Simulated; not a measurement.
The calculation used DFT PBEsol, scalar-relativistic, plane waves, PAW.

Plane waves to 420 eV, a k mesh through Γ of 9×9×9 on the computed 3-atom cell and Gaussian smearing (0.02 eV); no spin polarisation.

```yaml
crystal:
  lattice:
    - [1.99725, 1.15311, 5.68304]
    - [-1.99725, 1.15311, 5.68304]
    - [0.00000, -2.30622, 5.68304]
  atoms:
    - { symbol: Cd, position: [0.00000, 0.00000, 0.00000] }
    - { symbol: Cl, position: [0.76754, 0.76754, 0.76754] }
    - { symbol: Cl, position: [0.23246, 0.23246, 0.23246] }
```

(1) Is this geometry at equilibrium? Which atom feels the largest force?

(2) Give all forces and the stress.

 The cell holds layers, chains or molecules, and where no dispersion correction was added their binding is poorly described.

## Answers

(1) It isn't. Atom 3 (Cl) feels (0.00, 0.00, 1.93) eV/Å, 1.929 eV/Å in size, and symmetry-related atoms feel the same size.

(2)
```json
{"atom": "Cd1", "Fx": "0.000", "Fy": "0.000", "Fz": "0.000"}
{"atom": "Cl2", "Fx": "0.000", "Fy": "0.000", "Fz": "-1.929"}
{"atom": "Cl3", "Fx": "0.000", "Fy": "0.000", "Fz": "1.929"}
```
Stress (GPa, compression positive):
```
-6.58  0.00  0.00
 0.00 -6.58  0.00
 0.00  0.00 -8.47
```

Timing: the PBEsol single point behind this (3 atoms in its input) needed 11 s on one thread (processor not recorded). The command was `dft run input.yaml --threads 1 --pin off --max-ram 1331MiB --backend cpu --events-out ev --progress --plain --runs-dir out`. The program was a development build.
